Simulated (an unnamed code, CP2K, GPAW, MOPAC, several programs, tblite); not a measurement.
## BeI2 (Ibam) from semi-empirical methods to plane-wave DFT

BeI2 (started from an entry of an open crystallographic database), relaxed with r2SCAN+rVV10 in the unnamed code, was computed with several methods. Space group Ibam (No. 72), orthorhombic; conventional cell a = 5.991 Å, b = 11.329 Å, c = 6.004 Å, 33.96 Å³ an atom. Around Be lie 4 I at 2.42 Å; around I lie 2 Be at 2.42 Å. (Simulation; spin polarisation is off.)

Space group Ibam (No. 72). a = 5.991 Å, b = 11.329 Å, c = 6.004 Å, α = 90.00°, β = 90.00°, γ = 90.00°

| atom | site | symmetry | x | y | z |
| --- | --- | --- | --- | --- | --- |
| Be | 4a | 222 | 0.0000 | 0.0000 | 0.2500 |
| I | 8j | ..m | 0.2239 | 0.1186 | 0.0000 |

Gaps and times are for a single point on this cell; volume and bulk modulus come from each method's own relaxation or energy curve at fixed shape, which is too stiff where a cell has free coordinates or axes. Times are rough, from shared hosts (Arm Neoverse V2), and each method has its own mesh and cell size. A double dagger marks a value from a curve with shape and coordinates held. PM6 (MOPAC), PM7 (MOPAC), GFN1-xTB (tblite), GFN2-xTB (tblite) treat a cluster of cells at its zone centre, which samples few k points: where these miss a band edge, the gap comes out too large for that reason alone. Gaps from k meshes are read at a limited set of points (mesh, symmetry points, PBE's band edges), so each method's own least gap may be somewhat smaller. xTB and the PM methods were fitted mostly to molecules, and can miss a solid's gap by electronvolts. Minimal bases can be far off for gaps. Curves at held shape can't give the bulk modulus of a layered or molecular crystal, so none is listed. GLLB-SC's gap includes the derivative discontinuity. d marks a direct gap, i an indirect one (no mark: not told apart), a dash a value that wasn't computed or didn't pass its checks.

| method | kind | gap (eV) | own volume (Å³/atom) | bulk modulus (GPa) | atoms computed | processor time |
| --- | --- | --- | --- | --- | --- | --- |
| GFN1-xTB (tblite) | tight binding | 5.81 | 36.59‡ | – | 48 | – |
| GFN2-xTB (tblite) | tight binding | 5.44 | 36.55‡ | – | 48 | – |
| light PBE (260 eV, its own mesh) | light plane-wave | 3.81 i | – | – | 6 | 2.6 s |
| PM7 (MOPAC) | semi-empirical | 9.78 | 32.06‡ | – | 48 | – |
| PM6 (MOPAC) | semi-empirical | 7.75 | – | – | 48 | – |
| PBE/SZV (CP2K) | small basis | 2.99 i | – | – | 6 | – |
| PBE/DZVP (CP2K) | small basis | 3.68 i | – | – | 6 | – |
| PBE | semilocal | 3.81 i | – | – | 6 | 23 s |
| r2SCAN | semilocal | 4.25 i | – | – | 6 | 53 s |
| GLLB-SC (GPAW) | model potential | 6.01 | – | – | 6 | – |

Against r2SCAN (4.25 eV) the nearest gap at the points sampled is that of light PBE (260 eV, its own mesh) (-0.43 eV) and the farthest that of PM7 (MOPAC) (+5.53 eV). r2SCAN is only a yardstick of convenience: semilocal gaps usually lie below measured ones, which GLLB-SC and hybrids aim to mend.

Spin-orbit coupling is left out, which matters wherever the heavy atoms make up the band edges.
